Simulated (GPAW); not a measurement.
Here is a GPAW 26.7.0 calculation.

Contents of run.py:

```python
from ase.filters import FrechetCellFilter
from ase.io import read, write
from ase.optimize import BFGS
from gpaw import GPAW, PW, setup_paths

setup_paths.insert(0, '.')

atoms = read('POSCAR')

calc = GPAW(mode=PW(600),
            xc='BLYP',
            kpts={'size': (5, 5, 5), 'gamma': True},
            occupations={'name': 'fermi-dirac', 'width': 0.05},
            nbands=38,
            convergence={'density': 1e-05, 'forces': 0.0001},
            eigensolver='davidson',
            maxiter=150,
            txt='gpaw.txt')
atoms.calc = calc
opt = BFGS(FrechetCellFilter(atoms), trajectory='relax.traj', logfile='-')
done = opt.run(fmax=0.02, steps=60)
calc.write('gs.gpw')
write('result.traj', atoms)
print('Converged:', done)
print('Cell:', atoms.cell.cellpar().round(4))
print('Volume:', round(atoms.get_volume(), 4))
print(atoms.get_scaled_positions().round(5))
```

File POSCAR:

```
TiSi2
1.0
    0.0000000000      4.1175163063      4.2628978354
    2.3895119538      0.0000000000      4.2628978354
    2.3895119538      4.1175163063      0.0000000000
Ti Si
2 4
Direct
    0.7500000000      0.7500000000      0.7500000000
    0.5000000000      0.5000000000      0.5000000000
    0.4125656100      0.0874343900      0.4125656100
    0.0874343900      0.4125656100      0.0874343900
    0.1625656100      0.8374343900      0.1625656100
    0.8374343900      0.1625656100      0.8374343900
```

Potentials or basis: PAW data sets generated in the run's folder for this functional, pw.

Run with:

```sh
$ gpaw-setup -f BLYP Si Ti
$ OMP_NUM_THREADS=1 python run.py
```

(1) Estimate the band gap on the k mesh.

(2) Predict the relaxed cell.

(3) Estimate the space group after relaxing (to 0.05 Å).

(4) Predict the relaxed volume.

Results:

(1) none (metal or under the smearing width).

(2) a = 6.066 Å, b = 4.980 Å, c = 4.893 Å, α = 75.81°, β = 52.74°, γ = 51.45°.

(3) Fddd (No. 70).

(4) 14.98 Å³/atom.

Caveat: the real-space grid changes only in steps as the cell moves.

Cost: the BLYP cell relaxation behind this (6 atoms in its input) took 16 min (wall time) on one thread of Arm Neoverse V1. The host was shared with other jobs.
